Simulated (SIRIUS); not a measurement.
# TaRu: single point with PBE

The system is TaRu.

```xyz
2
Lattice="3.1870 0.0000 0.0000 0.0000 3.1870 0.0000 0.0000 0.0000 3.1870" Properties=species:S:1:pos:R:3 pbc="T T T"
Ta    1.5935    1.5935    1.5935
Ru    0.0000    0.0000    0.0000
```

```yaml
Program: SIRIUS 7.10.0
Task: single point
Functional: PBE
Potentials_or_basis: PseudoDojo 0.4.1 PBE standard (scalar relativistic)
Cutoff: 1152 eV
Density_cutoff: 4606 eV
k_mesh: 8 × 8 × 8
Occupations: fermi-dirac, width 0.05 eV
Spin: no spin polarisation
```

```yaml
Pressure: -2.7 GPa
Band_gap_on_the_k_mesh: none (metal or under the smearing width)
```

Wall time 58 s on 1 thread of Arm Neoverse V1, with other jobs on the host, peak memory 0.37 GiB.

The run has no spin-orbit coupling, so splittings on Ta are missing.
